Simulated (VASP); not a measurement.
Input of a VASP 6.6.1 run:

The input INCAR:

```
SYSTEM = LiBr
  ALGO = Fast
  EDIFF = 1E-6
  ENCUT = 500
  GGA = PE
  ISIF = 2
  ISMEAR = 0
  LASPH = .TRUE.
  LCHARG = .TRUE.
  LELF = .TRUE.
  LREAL = .FALSE.
  LVHAR = .TRUE.
  LWAVE = .FALSE.
  NELM = 100
  PREC = Accurate
  SIGMA = 0.02
```

KPOINTS

```
k-points
0
G
  5 5 5
  0 0 0
```

POSCAR

```
LiBr
1.0
    0.0000000000      2.7506500000      2.7506500000
    2.7506500000      0.0000000000      2.7506500000
    2.7506500000      2.7506500000      0.0000000000
Br Li
1 1
Direct
    0.5000000000      0.5000000000      0.5000000000
    0.0000000000      0.0000000000      0.0000000000
```

Potentials or basis: VASP PAW PBE potentials, release 64 (Br_GW, Li_GW).

Command:

```sh
$ cat potpaw_PBE.64/Br_GW/POTCAR potpaw_PBE.64/Li_GW/POTCAR > POTCAR
$ mpirun -np 1 vasp_std > vasp.out
```

(1) Estimate the band gap on the k mesh.

(2) Predict the pressure.

## Answers

(1) 4.92 eV, direct.

(2) 0.2 GPa.

The PBE single point behind this (2 atoms in its input) needed 5.1 s of wall time on one MPI rank of Intel Xeon Platinum 8559C (Emerald Rapids). The host was shared, so the time is rough.
